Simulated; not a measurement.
# AlGaN2: from supercell energies to defect levels (Sb on the N site)

Level of theory: DFT PBE, scalar-relativistic, plane waves, PAW. (420 eV cutoff, 2×2×2 k-mesh, shifted by half a step, Gaussian smearing of 0.01 eV, collinear spin in charge +1, -1 alone)

Host crystal, relaxed:

```yaml
crystal:
  lattice:
    - [3.17222, 0.00000, 0.00000]
    - [-1.58611, 2.74722, 0.00000]
    - [0.00000, 0.00000, 5.14278]
  atoms:
    - { symbol: Al, position: [0.00000, 0.00000, 0.99930] }
    - { symbol: Ga, position: [0.66667, 0.33333, 0.49727] }
    - { symbol: N, position: [0.66667, 0.33333, 0.11166] }
    - { symbol: N, position: [0.00000, 0.00000, 0.62817] }
```

The Sb on the N site was set at (0.667, 0.333, 0.112) of the host cell, in a supercell of 36 sites (403 Å³), relaxed at fixed cell in each charge q. In charge +1 some atom moved by up to 0.5 Å, so the relaxed defect can differ in kind from the start: near the site, 3 Al at 1.92 Å, 1 Ga at 1.98 Å became 1 Ga at 2.38 Å, 3 Al at 2.42 Å (charge +1). The host's Kohn–Sham gap is 2.69 eV and its static dielectric constant 9.7 (mean). For each charge: the supercell's free energy over the neutral one with q electrons exchanged at the valence band top, F(q) − F(0) + qE_v; the image-charge term; and the term that aligns the potential far from the defect with the host's.

Spin-orbit coupling is left out, which matters for the bands and energies of heavy elements.

```json
{"q": "+1", "F(q) − F(0) + qE_v (eV)": "-1.810", "image charge (eV)": "0.286", "alignment (eV)": "0.666"}
{"q": "0", "F(q) − F(0) + qE_v (eV)": "0.000", "image charge (eV)": "0.000", "alignment (eV)": "0.000"}
{"q": "-1", "F(q) − F(0) + qE_v (eV)": "4.382", "image charge (eV)": "0.286", "alignment (eV)": "-0.876"}
```

Task: Add the terms and find the levels between neighbouring charges, ε(q/q′) = [A(q′) − A(q)]/(q − q′), with and without the two corrections.

Result: A(q): -0.858 eV for +1, 0.000 eV for 0, 3.792 eV for -1.
```tsv
level	corrected (eV over E_v)	uncorrected (eV)
(+1/0)	0.86	1.81
(0/-1)	3.79	4.38
```

As a check, a point charge in a simple cubic cell of this volume has q²αe²/(2εL) = 0.285 q² eV (e² = 14.40 eV Å, α = 2.837, L = 7.39 Å); the shape of the real cell and the anisotropy of ε can change it somewhat. The term grows as q², so it pushes donor levels down and acceptor levels up. The program doubts the alignment for q = +1, so levels beside it are uncertain by about that term.

Task: Which of these charges is lowest with the Fermi level at the valence band top, at mid-gap and at the conduction band bottom?

Result: The line A(q) + qE_F that lies lowest gives the charge: +1 at E_F = 0.00 eV, 0 at E_F = 1.34 eV, 0 at E_F = 2.69 eV. (0/-1) falls outside this Kohn–Sham gap, so the change of charge isn't reached within it; the real gap is usually wider and may hold a localised level, while a level that comes from a carrier in the host's bands only marks the band edge and moves with it. In charge +1, -1 the cell has partly filled levels, from a carrier spread over the host's bands, a defect level that the small cell broadens into a band, or a degenerate defect level that the symmetric start can't split, so the levels beside it are doubtful. In charge -1 the extra carrier may sit in the host's bands, sampled away from their edge; a term of -1.10 eV would put the level beside it at that edge (it also undoes corrections that don't apply to a spread carrier) and isn't included above. Charges beyond those computed could lie lower near the band edges.

Task: The neutral defect forms at 7.96 eV with atoms taken from and returned to the elements. What are the formation energies at those three Fermi levels, and what share of sites would hold the defect at 1200 K with E_F at mid-gap, if the host still stood at that temperature?

Result: E_f = E_f(0) + A(q) + qE_F = 7.10, 7.96, 7.96 eV. In the dilute limit the share is exp(−E_f/k_BT) = exp(−7.957/0.1034) = 3.8×10⁻³⁴, leaving out degeneracy and vibrational entropy. Both elements stand at their elemental potentials, a limit that the host or competing compounds often put out of reach. The small cell and the narrow Kohn–Sham gap leave errors of tenths of an eV or more, which change the share by orders of magnitude.

Time and hardware: 8 of the runs behind this took 1.9 to 73 s of wall time each (median 23 s), on 1 to 4 threads of Arm Neoverse V1 or Arm Neoverse V2 (where recorded). Among them: PBE single point, 8.2 s on 4 threads; PBE relaxation (3 runs), 51 to 73 s each on 4 threads. Launch command of the longest: `dft run input.yaml --threads 4 --pin off --max-ram 6144MiB --backend cpu --events-out ev --progress --plain --runs-dir out`. Each time covers all that its run computed. Some machines were shared with other jobs. The program was a development build.
